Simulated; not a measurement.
# ZrO2: a line through a two-coordinate scan

How does the energy of ZrO2 (Fm-3m, No. 225; 6 atoms in the cell) vary with amplitude of mode 5 (118 cm⁻¹), at amplitude of mode 4 (118 cm⁻¹) = −0.092 Å?

The COD entry's cell or inner coordinates are ideal or old and differ from later refinements, so a difference from it is no clean test against experiment.

Computed with an electronic-structure code (DFT PBEsol, scalar-relativistic, plane waves, PAW, unless a step's input says otherwise).

3 further runs of the same task are left out: 3 set aside as unsound or not needed. Runs told in other sessions of the task aren't counted.

**1. Starting point**

Symmetry: Fm-3m, No. 225, cubic system. The conventional cell has a = 5.064 Å, b = 5.064 Å, c = 5.064 Å, α = 90.00°, β = 90.00°, γ = 90.00°. Zr (site symmetry m-3m) has 8 O at 2.19 Å in its first shell of neighbours. O (site symmetry -43m) is surrounded by 4 Zr at 2.19 Å.

Coordinates:

```xyz
3
Lattice="0.0000 2.5321 2.5321 2.5321 0.0000 2.5321 2.5321 2.5321 0.0000" Properties=species:S:1:pos:R:3 pbc="T T T"
Zr    0.0000    0.0000    0.0000
O     1.2661    1.2661    1.2661
O     3.7982    3.7982    3.7982
```

It is the result of an earlier relaxation at this level (volume 10.82 Å³/atom; gap on the mesh: 3.33 eV).

**2. What is varied**

The energy is mapped over two normal modes frozen in (zone-centre modes of the cell shown, which folds in the wave vector (0, 0, 1/2) of the primitive cell).

The axes are (1) amplitude of mode 4 (118 cm⁻¹), largest displacement: 7 values from −0.138 Å; (2) amplitude of mode 5 (118 cm⁻¹), largest displacement: 7 values from −0.138 Å.

Nothing else is relaxed (the cell and all other modes fixed). Energies count from the relaxed high-symmetry cell. Points are written as (first, second).

The modes come from a phonon run on the reference cell, made beforehand.

Displacement patterns for an amplitude of 1 (Å):

```tsv
atom	x1	y1	z1	x2	y2	z2
Zr1	0.778	-0.604	0.174	0.248	0.550	0.798
Zr2	-0.778	0.604	-0.174	-0.248	-0.550	-0.798
O3	0.110	-0.085	0.025	0.035	0.078	0.113
O4	-0.110	0.085	-0.025	-0.035	-0.078	-0.113
O5	-0.110	0.085	-0.025	-0.035	-0.078	-0.113
O6	0.110	-0.085	0.025	0.035	0.078	0.113
```

**3. Point (−0.092 Å, −0.138 Å)**

Contents of input.yaml:

```yaml
crystal:
  lattice:
    - [0.0, -2.532109735, -2.532109735]
    - [-2.532109735, 0.0, -2.532109735]
    - [2.532109735, 2.532109735, -5.06421947]
  atoms:
    - { symbol: Zr, position: [0.5080433266, 0.5417676191, 0.50000003] }
    - { symbol: Zr, position: [-0.0080433266, 0.9582323809, -3.0e-08] }
    - { symbol: O, position: [0.1261361768, 0.130900086, 0.6250000052] }
    - { symbol: O, position: [0.6238638232, 0.619099914, 0.1249999948] }
    - { symbol: O, position: [0.3738638232, 0.369099914, 0.8749999948] }
    - { symbol: O, position: [0.8761361768, 0.880900086, 0.3750000052] }
basis:
  ecutwfc: 520.0
kpoints:
  mp_grid: { grid: [9, 9, 8] }
hamiltonian:
  xc: pbesol
  pseudopotentials: { kind: paw, paw: { folder: soft_1 } }
scf:
  occupations: { method: gaussian, width: 0.05 }
output:
  forces: true
  stress: true
  eigenvalues: true
```

Started as:

```
$ dft run input.yaml --threads 2 --pin off --max-ram 4096MiB --backend cpu --events-out ev --progress --plain --runs-dir out
```

Output (excerpt; [...] marks lines left out):

```text
Warning: <dir> the record states the generating functional pbe (its physics header spells it `PBE`), which answers neither for hamiltonian.xc's functional nor for the pbesol family's — results may be inconsistent (PPs are generated against a specific XC)
[...]
Warning: RAYON_NUM_THREADS=2 ignored (pool sized by the plan → 2); use --threads N
[...]
Pseudopotentials: kind: paw
Pseudopotential: Zr, paw, valence charge 12, recommended cutoff 420 eV (normal), <dir>
Pseudopotential: O, paw, valence charge 6, recommended cutoff 420 eV (normal), <dir>
Functional definition: PBEsol
[...]
Crystal: 6 atoms, lattice volume = 64.939 Å³
Basis set: ecut = 520 eV, 1755 PW (Γ), exchange–correlation on 54×54×96 points (8 copies of the dense FFT grid, shifted against one another)
Bands: 30, of which v1, the nominal top of the filled ones, is band 24 counted from 1 (23 counted from 0)
Symmetry: 2 space group operations
Space group: P-1 (ITA 2), of the structure as read, at distance tolerance 4.0e-5 Å
k-points: 325 of 648
[...]
SCF iter   1: F=—  HF=-10511.354968 eV  |F-HF|=—  |Δ(HF+E_count)|=         —  Δρ=5.40e-2  dr2=1.73e0  ethr=3.10e-3  ⟨swp⟩=5.9  Hψ=40501  notcnv=0
[...]
SCF iter   8: F=-10511.191014 eV  HF=-10511.191014 eV  |F-HF|=6.39e-8  |Δ(HF+E_count)|=   2.71e-7  Δρ=1.19e-5  dr2=7.63e-8  ethr=2.08e-10  ⟨swp⟩=10.5  Hψ=43205  notcnv=0
[...]
SCF converged after 8 iterations
Free energy (F): -10511.191014 eV
[...]
E sigma→0 (E₀):  -10511.191014 eV
Fermi energy:    13.876471 eV
[...]
--- Forces (eV/Å), atoms counted from 1 ---
  atom   1  Zr     0.61177307     0.13163665     0.69726016
  atom   2  Zr    -0.61177307    -0.13163665    -0.69726016
  atom   3  O      0.02878130     0.19352799    -0.01868687
  atom   4  O      0.08954198     0.21501734     0.03067700
  atom   5  O     -0.02878130    -0.19352799     0.01868687
  atom   6  O     -0.08954198    -0.21501734    -0.03067700
[...]
--- Stress (GPa, compression-positive) ---
        2.105796       0.438866       1.709786
        0.438866       2.954429       0.267369
        1.709785       0.267369       1.789666
  P = ⅓ Tr σ = 2.2833 GPa (22.833 kbar)
--- Band table (eV; the first three rows and the last of 325) ---
[...]
```

It took 43 s on 2 threads of Arm Neoverse N1, shared host; peak memory 0.8 GiB.

On the map this point reads 142 meV.

**4. Variant: ecutwfc 200 eV, basis.precision f64, n_extra_bands 4, eigensolver.kind davidson**

Edit input.yaml of step 3 so:

```diff
@@ -13,3 +13,4 @@
 basis:
-  ecutwfc: 520.0
+  ecutwfc: "200 eV"
+  precision: f64
 kpoints:
@@ -21,5 +22,7 @@
   occupations: { method: gaussian, width: 0.05 }
+  n_extra_bands: 4
+  eigensolver: { kind: davidson }
 output:
   forces: true
+  eigenvalues: true
   stress: true
-  eigenvalues: true
```

Started as:

```
$ dft run input.yaml --threads 2 --pin off --max-ram 4096MiB --backend cpu --events-out ev --progress --plain --runs-dir out
```

Output (excerpt; [...] marks lines left out):

```text
Warning: basis.ecutwfc = 200 eV is below the records' recommended 420 eV, and the density's cutoff is lower with it unless basis.ecutrho_ratio is high enough to keep the records' density cutoff: compare with a run at a higher cutoff
Warning: <dir> the record states the generating functional pbe (its physics header spells it `PBE`), which answers neither for hamiltonian.xc's functional nor for the pbesol family's — results may be inconsistent (PPs are generated against a specific XC)
[...]
Warning: RAYON_NUM_THREADS=2 ignored (pool sized by the plan → 2); use --threads N
scf.n_extra_bands = 4 over 24 filled bands (N_el = 48.0): the run solves 28 bands
[...]
[... 4 set-up lines as earlier in the session ...]
[...]
Crystal: 6 atoms, lattice volume = 64.939 Å³
Basis set: ecut = 200 eV, 391 PW (Γ), exchange–correlation on 36×36×60 points (8 copies of the dense FFT grid, shifted against one another)
Bands: 28, of which v1, the nominal top of the filled ones, is band 24 counted from 1 (23 counted from 0)
[... 2 set-up lines as earlier in the session ...]
k-points: 325 of 648
[...]
SCF iter   1: F=—  HF=-10489.751076 eV  |F-HF|=—  |Δ(HF+E_count)|=         —  Δρ=1.50e-1  dr2=4.90e0  ethr=1.00e-1  ⟨swp⟩=3.0  Hψ=25734  notcnv=0
[...]
SCF iter  10: F=-10488.218935 eV  HF=-10488.218935 eV  |F-HF|=1.02e-8  |Δ(HF+E_count)|=   3.16e-8  Δρ=1.51e-5  dr2=6.08e-8  ethr=8.18e-10  ⟨swp⟩=3.6  Hψ=20915  notcnv=0
[...]
SCF converged after 10 iterations
Free energy (F): -10488.218935 eV
[...]
E sigma→0 (E₀):  -10488.218935 eV
Fermi energy:    14.093855 eV
[...]
--- Forces (eV/Å), atoms counted from 1 ---
  atom   1  Zr     0.99612077     0.20835764     1.14407332
  atom   2  Zr    -0.99612077    -0.20835764    -1.14407332
  atom   3  O     -0.13924370     0.38041731    -0.24017568
  atom   4  O      0.35126018     0.48575377     0.31299722
  atom   5  O      0.13924370    -0.38041731     0.24017568
  atom   6  O     -0.35126018    -0.48575377    -0.31299722
[...]
--- Stress (GPa, compression-positive) ---
       -8.485738       0.504583       4.585817
        0.504583      -7.519384       1.077815
        4.585817       1.077815      -8.849163
  P = ⅓ Tr σ = -8.2848 GPa (-82.848 kbar)
--- Band table (eV; the first three rows and the last of 325) ---
[...]
```

Run time: 18 s. Hardware: 2 threads of Arm Neoverse N1, shared host; peak memory 0.38 GiB.

```tsv
run	ending	energy change	pressure (GPa)	gap (eV)	force (eV/Å)	cycles	time
step 3	converged	0	2.3	3.55	0.94	8	43 s
variant	converged	+3.83 eV/atom	-8.3	3.42	1.53	10	18 s
```

Changing the cutoff, arithmetic precision, band count and solver moves the energy by +3.83 eV/atom, and the pressure goes from 2.3 to -8.3 GPa, the gap on the mesh goes from 3.55 to 3.42 eV and the largest force goes from 0.94 to 1.53 eV/Å. The lower cutoff gives the higher energy: the smaller basis describes the state less well. The log warns that the cutoff is under what these potentials recommend, so the shift is basis error. Cost: 10 SCF cycles against 8, 18 s against 43 s. These settings are too coarse to quote as the system's properties.

**5. Point (−0.092 Å, −0.092 Å)**

Contents of input.yaml:

```yaml
crystal:
  lattice:
    - [0.0, -2.532109735, -2.532109735]
    - [-2.532109735, 0.0, -2.532109735]
    - [2.532109735, 2.532109735, -5.06421947]
  atoms:
    - { symbol: Zr, position: [0.4980528787, 0.5372677378, 0.5000000213] }
    - { symbol: Zr, position: [0.0019471213, 0.9627322622, -2.13e-08] }
    - { symbol: O, position: [0.1247249294, 0.1302644386, 0.6250000037] }
    - { symbol: O, position: [0.6252750706, 0.6197355614, 0.1249999963] }
    - { symbol: O, position: [0.3752750706, 0.3697355614, 0.8749999963] }
    - { symbol: O, position: [0.8747249294, 0.8802644386, 0.3750000037] }
basis:
  ecutwfc: 520.0
kpoints:
  mp_grid: { grid: [9, 9, 8] }
hamiltonian:
  xc: pbesol
  pseudopotentials: { kind: paw, paw: { folder: soft_1 } }
scf:
  occupations: { method: gaussian, width: 0.05 }
output:
  forces: true
  stress: true
  eigenvalues: true
```

Started as:

```
$ dft run input.yaml --threads 2 --pin off --max-ram 4096MiB --backend cpu --events-out ev --progress --plain --runs-dir out
```

Output (excerpt; [...] marks lines left out):

```text
[...]
SCF converged after 8 iterations
Free energy (F): -10511.248370 eV
[...]
E sigma→0 (E₀):  -10511.248370 eV
Fermi energy:    13.877986 eV
[...]
--- Forces (eV/Å), atoms counted from 1 ---
  atom   1  Zr     0.49663987    -0.02848786     0.47501187
  atom   2  Zr    -0.49663987     0.02848786    -0.47501187
  atom   3  O      0.00042148     0.12911372    -0.03137154
  atom   4  O      0.01799347     0.12633036    -0.01152129
  atom   5  O     -0.00042148    -0.12911372     0.03137154
  atom   6  O     -0.01799347    -0.12633036     0.01152129
[...]
--- Stress (GPa, compression-positive) ---
        1.154787      -0.003555       1.097175
       -0.003555       1.815419      -0.129011
        1.097175      -0.129011       1.216634
  P = ⅓ Tr σ = 1.3956 GPa (13.956 kbar)
--- Band table (eV; the first three rows and the last of 325) ---
[...]
```

It took 49 s on 2 threads of Arm Neoverse N1, shared host; peak memory 0.8 GiB.

On the map this point reads 84 meV.

**6. The run at (−0.092 Å, −0.046 Å)**

Contents of input.yaml:

```yaml
crystal:
  lattice:
    - [0.0, -2.532109735, -2.532109735]
    - [-2.532109735, 0.0, -2.532109735]
    - [2.532109735, 2.532109735, -5.06421947]
  atoms:
    - { symbol: Zr, position: [0.4880624309, 0.5327678566, 0.5000000126] }
    - { symbol: Zr, position: [0.0119375691, 0.9672321434, -1.26e-08] }
    - { symbol: O, position: [0.123313682, 0.1296287913, 0.6250000022] }
    - { symbol: O, position: [0.626686318, 0.6203712087, 0.1249999978] }
    - { symbol: O, position: [0.376686318, 0.3703712087, 0.8749999978] }
    - { symbol: O, position: [0.873313682, 0.8796287913, 0.3750000022] }
basis:
  ecutwfc: 520.0
kpoints:
  mp_grid: { grid: [9, 9, 8] }
hamiltonian:
  xc: pbesol
  pseudopotentials: { kind: paw, paw: { folder: soft_1 } }
scf:
  occupations: { method: gaussian, width: 0.05 }
output:
  forces: true
  stress: true
  eigenvalues: true
```

Started as:

```
$ dft run input.yaml --threads 2 --pin off --max-ram 4096MiB --backend cpu --events-out ev --progress --plain --runs-dir out
```

Output (excerpt; [...] marks lines left out):

```text
[...]
SCF converged after 8 iterations
Free energy (F): -10511.281108 eV
[...]
E sigma→0 (E₀):  -10511.281108 eV
Fermi energy:    13.870277 eV
[...]
--- Forces (eV/Å), atoms counted from 1 ---
  atom   1  Zr     0.41304217    -0.16071038     0.27459936
  atom   2  Zr    -0.41304217     0.16071038    -0.27459936
  atom   3  O     -0.01070263     0.07094021    -0.04669219
  atom   4  O     -0.01253412     0.06431254    -0.03926827
  atom   5  O      0.01070263    -0.07094021     0.04669219
  atom   6  O      0.01253412    -0.06431254     0.03926827
[...]
--- Stress (GPa, compression-positive) ---
        0.631366      -0.316200       0.571939
       -0.316200       1.056991      -0.270939
        0.571939      -0.270939       0.917762
  P = ⅓ Tr σ = 0.8687 GPa (8.687 kbar)
--- Band table (eV; the first three rows and the last of 325) ---
[...]
```

Run time: 48 s. Hardware: 2 threads of Arm Neoverse N1, shared host; peak memory 0.8 GiB.

That is 52 meV from the zero.

(Continued in part 2 of 2.)
